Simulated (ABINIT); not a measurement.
# TlBr in ABINIT: the effect of functional

The system is TlBr.

```xyz
2
Lattice="3.9800 0.0000 0.0000 0.0000 3.9800 0.0000 0.0000 0.0000 3.9800" Properties=species:S:1:pos:R:3 pbc="T T T"
Tl    0.0000    0.0000    0.0000
Br    1.9900    1.9900    1.9900
```

Alike in all runs:

- Program: ABINIT 10.8.3 (patched build)
- Task: single point
- Potentials or basis: SPMS NC PBE v1.0
- Cutoff: 381 eV
- k mesh: 4 × 4 × 4
- Occupations: fixed
- Spin: no spin polarisation

| functional | gap on the mesh (eV) | pressure (GPa) |
| --- | --- | --- |
| PBEsol | 1.71 | -1.2 |
| HSE06 | 2.40 | -0.1 |
| PBE0 | ? | ? |

**Question.** What does the run with functional PBE0 give?

**Answer.** gap on the mesh 3.08 eV; pressure 0.1 GPa.

Caveats: the potentials were made for another functional, which shifts forces and pressure; spin-orbit coupling is left out, which as a rule narrows the gap of such compounds by several tenths of an eV; Libxc's HSE differs a little from that of other programs (some runs).

A k mesh can miss the band edges.

Runs at the PBE level aren't shown here.

Wall time of the runs with 2 atoms in the input: PBEsol single point, 1.1 s; HSE06 single point, 1.7 min; PBE0 single point, 1.9 min. They ran on 8 MPI ranks of Arm Neoverse V2. Launch command: `mpirun --bind-to none -np 8 abinit run.abi > log 2>&1`. This isn't a like-for-like benchmark. The hosts were shared with other jobs, which can slow a run.
